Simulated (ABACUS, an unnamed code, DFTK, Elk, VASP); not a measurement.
## Fitting the PBE energy curve of InP

Symmetry: F-43m, No. 216, cubic system. The conventional cell has a = 5.861 Å, b = 5.861 Å, c = 5.861 Å, α = 90.00°, β = 90.00°, γ = 90.00°. In (site symmetry -43m) has 4 P at 2.54 Å as nearest neighbours. P (site symmetry -43m) has 4 In at 2.54 Å as nearest neighbours.

The cell was scaled at fixed shape and fractions and run with VASP, PBE PAW files In_d, P, 520 eV; PBE, k mesh 8 × 8 × 8 on the cell of 2 atoms, fermi-dirac occupations of 0.05 eV, no spin polarisation, no spin-orbit coupling. Energies are those that the program minimises, any entropy of the smearing included.

```tsv
V (Å³/atom)	energy over the lowest row (meV/atom)
23.6566	67.19
24.1600	?
24.6633	25.23
25.1666	12.36
25.6700	4.17
26.1733	0.20
26.6766	0.00
```

Question: Fit the third-order Birch-Murnaghan form, give V0, B0 and B′, and predict the energy left open.

Answer: With y = (V0/V)^(2/3), E = E0 + (9 V0 B0/16) [(y - 1)³ B′ + (y - 1)² (6 - 4y)]. Least squares through the rows shown give V0 = 26.4500 Å³/atom, E0 = -0.35 meV, B0 = 59.68 GPa (1 eV/Å³ = 160.218 GPa) and B′ = 4.55, with a largest miss of 0.01 meV. At V = 24.1600 the form with these constants gives 43.31 meV; the run gave 43.30 meV an atom. Other set-ups at this level, from all their volumes (Å³/atom, GPa): ABACUS, PseudoDojo NC SR 0.4.1 PBE standard, plane waves: V0 26.480, B0 59.62; the unnamed code, unnamed-code PAW (earlier soft set): V0 26.456, B0 59.72; DFTK, PseudoDojo SR PBE 0.4.1 standard (PBE): V0 26.483, B0 59.61; Elk, all-electron APW+lo, large basis: V0 26.461, B0 59.67. Measured volume: 25.27 Å³/atom at 291.15 K (a printed reference work), so the fit lies +4.7 % from it. Measured modulus: 71 GPa (a printed reference work), so the fit lies -15.9 % from it. The runs are for a static lattice.

How long it took:

|  | VASP | ABACUS | unnamed code | DFTK | Elk |
| --- | --- | --- | --- | --- | --- |
| wall time | - | - | 10 s | - | - |
| run on | 1 core | 4 cores (one MPI rank each) | 1 thread | 1 thread | 4 threads |
| processor | AMD EPYC 7R43 (Zen 3) | Intel Xeon Platinum 8488C (Sapphire Rapids) | Intel Xeon at 2.3 GHz | AMD EPYC 9R14 (Zen 4) | Intel Xeon Platinum 8488C (Sapphire Rapids) |
| launch command | `mpirun -np 1 vasp_std > vasp.out` | `OMP_NUM_THREADS=1 mpirun -np 4 abacus > log` | not recorded | `julia --threads=1 run.jl` | `OMP_NUM_THREADS=4 elk` |

Each run was timed once on a shared host, so it is rough. The unnamed code's time covers its whole scan over volumes. A time includes anything else that the run computed. The unnamed code was a development build.
